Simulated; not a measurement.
Input and command of a calculation (plane waves; scalar-relativistic PAW potentials unless the input names others):

```yaml
crystal:
  lattice:
    - [2.0290783541, 3.5144668018, 0.0]
    - [0.0, 0.0, 6.6925281911]
    - [6.0872350623, -3.5144668018, 0.0]
  atoms:
    - { symbol: Ge, position: [0.5, 0.0627911807, 0.1666666667] }
    - { symbol: Ge, position: [1.0, 0.0627911807, 0.6666666667] }
    - { symbol: Ge, position: [0.5, 0.5627911807, 0.8333333333] }
    - { symbol: Ge, position: [1.0, 0.5627911807, 0.3333333333] }
    - { symbol: Ge, position: [0.5, 0.4372088193, 0.1666666667] }
    - { symbol: Ge, position: [1.0, 0.4372088193, 0.6666666667] }
    - { symbol: Ge, position: [0.5, 0.9372088193, 0.8333333333] }
    - { symbol: Ge, position: [1.0, 0.9372088193, 0.3333333333] }
basis:
  ecutwfc: 420
kpoints:
  mp_grid: { grid: [8, 6, 6] }
hamiltonian:
  xc: pbe
  pseudopotentials: { kind: nc }
scf:
  occupations: { method: gaussian, width: 0.1 }
  max_iter: 60
output:
  forces: true
  eigenvalues: true
  stress: true
magnetization:
  spin_polarized: true
  spin_orbit: true
```

```bash
dft run input.yaml --threads 1 --pin off --max-ram 2560MiB --backend cpu --events-out ev --progress --plain --runs-dir out
```

What is wrong with this input?

The program refuses it, because of spin-orbit coupling on scalar files and without noncollinear: true (magnetization: not typed → {"spin_polarized": true, "spin_orbit": true}; hamiltonian.pseudopotentials: not typed → {"kind": "nc"}). Without those keys it is accepted.

Abridged log:
```
Error: 2 input errors — fix all and re-run
  1. inconsistent input (magnetization.spin_orbit, magnetization.noncollinear): true requires noncollinear: true — spin–orbit coupling acts on 2-spinor wavefunctions; set both flags
  2. inconsistent input (magnetization.spin_orbit, hamiltonian.pseudopotentials.kind): true requires a fully-relativistic hamiltonian.pseudopotentials.kind (nc_fr or paw_fr), or kind: all_electron without datasets and paw, which then solves Dirac's equation on LAPW. paw_fr resolves this project's PAW files (source: dft) by j as it reads them
```